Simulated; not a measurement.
# Smearing, entropy and the zero-width energy in TiSi

Theory: DFT r2SCAN, scalar-relativistic, plane waves, PAW.

```yaml
crystal:
  lattice:
    - [3.79895, 0.00000, 0.00000]
    - [0.00000, 1.80670, 2.13948]
    - [0.00000, -1.80670, 2.13948]
  atoms:
    - { symbol: Ti, position: [0.00000, 0.04484, 0.04484] }
    - { symbol: Si, position: [0.50000, 0.55666, 0.55666] }
```

* plane-wave cutoff: 500 eV
* Γ-centred k-mesh: 12×16×16
* spin treatment: unpolarised

The same metal under several smearings of width σ, on one mesh. F is the free energy, TS the smearing's entropy term for the cell of 2 atoms, and E = F + TS. Gaussian occupations are ½ erfc[(ε − μ)/σ], and N counts both spins.

```
       rule  σ (eV) F − F(narrowest) (meV/atom) TS (meV/cell)
Fermi–Dirac    0.02                       -0.502          1.973
Fermi–Dirac     0.1                      -10.041         37.817
Fermi–Dirac     0.2                      -38.937        158.354
Fermi–Dirac     0.3                      -90.135        378.387
   Gaussian    0.01                        0.000          0.077
   Gaussian    0.05                       -0.485          1.922
   Gaussian     0.1                       -1.800          6.607
   Gaussian     0.5                      -36.515        146.913
```

Problem. For a density of states N (both spins) that is flat over the smeared range, TS = Nσ²/2 (Gaussian) and (π²/3)Nσ² (Fermi–Dirac). What N does each run give?

Solution.
| rule | σ (eV) | N (states/eV a cell) |
| --- | --- | --- |
| Fermi–Dirac | 0.02 | 1.50 |
| Fermi–Dirac | 0.1 | 1.15 |
| Fermi–Dirac | 0.2 | 1.20 |
| Fermi–Dirac | 0.3 | 1.28 |
| Gaussian | 0.01 | 1.54 |
| Gaussian | 0.05 | 1.54 |
| Gaussian | 0.1 | 1.32 |
| Gaussian | 0.5 | 1.18 |

Equal entropy needs σ_Gauss = π√(2/3) σ_FD = 2.57 σ_FD, so a Fermi–Dirac width acts like a Gaussian one 2.57 times as large. At moderate widths N lies between 1.15 and 1.54. The drift shows structure in the density of states within the smeared window (a rise with width points to a dip at the Fermi level, a fall to a peak or a steep flank), or a mesh too coarse for the narrower widths. At the narrowest widths only the few mesh levels within σ of μ count, so N can scatter there.

Problem. To second order F = E0 − TS/2 and E = E0 + TS/2. How well does E0 = (E + F)/2 undo the smearing?

Solution.
| rule | σ (eV) | F − E0(narrowest) (meV/atom) | (E + F)/2 − E0(narrowest) (meV/atom) |
| --- | --- | --- | --- |
| Fermi–Dirac | 0.02 | -0.52 | -0.03 |
| Fermi–Dirac | 0.1 | -10.06 | -0.61 |
| Fermi–Dirac | 0.2 | -38.96 | 0.63 |
| Fermi–Dirac | 0.3 | -90.15 | 4.44 |
| Gaussian | 0.01 | -0.02 | 0.00 |
| Gaussian | 0.05 | -0.50 | -0.02 |
| Gaussian | 0.1 | -1.82 | -0.17 |
| Gaussian | 0.5 | -36.53 | 0.19 |

At Fermi–Dirac 0.1 eV the free energy is off by -10.06 meV/atom and the mean by -0.61. What remains is of order σ⁴ plus the mesh error of the narrowest run, which is no exact reference. Forces and stress are derivatives of F, not of E0, so they keep the σ² error.

5 further runs of this set aren't shown.

Placed on a common effective width, the two smearing rules tell nearly the same story: the apparent density of states falls from about 1.54 at the narrow end to 1.15 at Fermi–Dirac 0.1 eV, then rises again to 1.28 at the broadest width. This suggests a small peak or shoulder at the Fermi level within a broader depression, though the narrow-width part may be only mesh sampling. Such structure would suit a transition-metal silicide, where Ti 3d states mix with Si 3p and the remaining d bands stay fairly narrow, but no orbital projection tests that here.

The averaged energy removes most of the smearing error, yet its residual changes sign with width. The small 0.19 meV/atom at Gaussian 0.5 eV therefore probably reflects cancellation between higher-order terms rather than convergence. Only the Fermi–Dirac entropy has a thermal meaning; the Gaussian one is a numerical device. The cell also lacks the silicon chains of the familiar FeB-type TiSi, so its density of states shouldn't be carried over to that phase.

Cost: 8 timed runs behind this (r2SCAN single point; inputs of 2 atoms) needed 21 to 48 s of wall time each (median 34 s), on one thread of virtual AMD Turin (Zen 5). Launch command: `dft run input.yaml --threads 1 --pin off --max-ram 2560MiB --backend cpu --events-out ev --progress --plain --runs-dir out`. The hosts were shared, so the times are rough. The program was a development build.
